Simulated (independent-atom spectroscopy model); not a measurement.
**Ion backscattering of Na₄I₂O**

Material: Na₄I₂O, density 3.479 g/cm³ (from a cell in the Crystallography Open Database). Calculated for a thin film: kinematic factor at the mean atomic weight, Rutherford cross section in the laboratory frame with L'Ecuyer screening, area = atoms × cross section. Energy loss, isotope splitting and nuclear resonances are left out, resolution is ideal, and atoms about as light as the ion give no peak.

Input settings:

```yaml
task: "rbs"
elements: ["Na", "I", "O"]
counts: [4, 2, 1]
density: 3.479   # g/cm^3
ion: "Li"
ion_energy: 2.0   # MeV
scattering_angle: 160   # deg
```

Conditions: 2 MeV ⁷Li ions, scattering angle 160°.

```
energy (keV)  assignment  relative intensity  kinematic factor  cross section (b/sr)
         321           O                0.78            0.1607                 0.132
         588          Na                 7.3            0.2941                 0.311
        1614           I               100.0            0.8068                  8.52
```

Question: How do the shares of the listed intensity compare with the atomic fractions?

Answer: I: 92.5 % of the intensity, 28.6 % of the atoms; Na: 6.8 % of the intensity, 57.1 % of the atoms; O: 0.7 % of the intensity, 14.3 % of the atoms. The Rutherford cross section grows roughly as Z².
